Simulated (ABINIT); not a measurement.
A run of ABINIT 10.8.3 (patched build) is set up as follows.

Contents of run.abi:

```
# Pseudopotentials
pp_dirpath "./"
pseudos "Er.LDA_PW-JTH.xml, As.LDA_PW-JTH.xml"

# Structure
acell 7.6593171177 7.6593171177 7.6593171177
rprim
     0.0000000000     0.7071067812     0.7071067812
     0.7071067812     0.0000000000     0.7071067812
     0.7071067812     0.7071067812     0.0000000000
ntypat 2
znucl 68 33
natom 2
typat 1 2
xred
     0.0000000000     0.0000000000     0.0000000000
     0.5000000000     0.5000000000     0.5000000000

# Plane-wave basis
ecut 15.0
pawecutdg 30.0

# k points
kptopt 1
ngkpt 6 6 6
nshiftk 1
shiftk 0.0 0.0 0.0

# Exchange and correlation
ixc 7

# Bands and occupations
nband 27
occopt 3
tsmear 0.00183747

# Spin
nsppol 2
spinat
     0.0000000000     0.0000000000     3.0000000000
     0.0000000000     0.0000000000     0.0000000000

# SCF cycle
nstep 100
tolvrs 1.0e-9

# Output
iomode 3
prtwf 0
prtden 0
prteig 0
prtebands 0
```

Potentials or basis: JTH PAW LDA v2.0.

Command:

```console
$ abinit run.abi > log 2>&1
```

Problem. Estimate the net moment.

Solution. -2.66 μB per cell.

Problem. Estimate the pressure.

Solution. -1.9 GPa.

Problem. Predict the band gap on the k mesh.

Solution. None (metal or under the smearing width).

Problem. Estimate the site moments.

Solution. Er -2.61; As -0.01 μB.

Caveat: the magnetic or orbital state may not be the lowest; spin-orbit coupling is left out, which moves the levels of the heavy elements; without U or exact exchange the f levels are misplaced, which can close gaps and shift moments and volumes. The state reached can hang on the start; a lower one may exist.

The LDA single point behind this (2 atoms in its input) took 1.8 min on one thread of Intel Xeon Platinum 8488C (Sapphire Rapids). The host was shared with other jobs, which can slow a run.
